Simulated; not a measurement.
Clean, relaxed (111) surface of Pt, space group Fm-3m (No. 225) (top face towards +c; atoms held fixed, by place in the list: 1, 2):

```yaml
crystal:
  lattice:
    - [2.77049, 0.00000, 0.00000]
    - [-1.38524, 2.39931, 0.00000]
    - [0.00000, 0.00000, 23.78628]
  atoms:
    - { symbol: Pt, position: [0.66667, 0.33333, 0.35735] }
    - { symbol: Pt, position: [0.33333, 0.66667, 0.45245] }
    - { symbol: Pt, position: [0.00000, 0.00000, 0.54647] }
    - { symbol: Pt, position: [0.66667, 0.33333, 0.64178] }
```

Theory: DFT PBEsol, scalar-relativistic, plane waves, PAW. Plane waves to 420 eV, a k mesh through Γ of 12×12×1 on the computed 4-atom cell and Gaussian smearing (0.10 eV); no spin polarisation. The cell repeats along c with a dipole correction in the vacuum.

C (atom) is put at the top (Pt) at (0.67, 0.33) site, one adsorbate per 6.6 Å², and relaxed. E_ads counts from the clean slab and the free adsorbate (spin-polarised where it has unpaired electrons); negative means bound. Heights count from the highest slab atom after relaxation. Bonded neighbours lie within 1.25 times the sum of covalent radii (1.35 for H) and, on that scale, within 12 % of the closest. With the adsorbate the cell is lengthened along c to keep the vacuum.

Q: How strongly does it bind, and where does its anchoring atom end?

A: -4.95 eV; at (0.67, 0.33), 1 bonded neighbour (Pt).

Q: How high does its anchoring atom sit over the highest slab atom, and what is the shortest contact with the surface?

A: 1.78 Å; C–Pt 1.78 Å.

Q: The clean face has a work function of 5.81 eV. How does the adsorbate change it?

A: By +0.92 eV.

Each end is the local minimum or symmetric point that its start leads to. The slab is only 6.8 Å thick, so the energies aren't converged with thickness.

The adsorbed runs have no spin polarisation, so weakly bound open-shell ends lie too high.

Wall time of the runs, where recorded: PBEsol cell relaxation, 7.7 s on one thread; PBEsol single point, 86 s on 4 threads; PBEsol relaxation (4 runs, 4 to 5 atoms), 16 s to 6.3 min each on 1 to 2 threads. They ran on Intel Xeon Platinum 8375C (Ice Lake) or Intel Xeon Platinum 8488C (Sapphire Rapids), where recorded. The times give a sense of scale, and aren't a controlled comparison. Some hosts were shared, so the times are rough. The program was a development build.
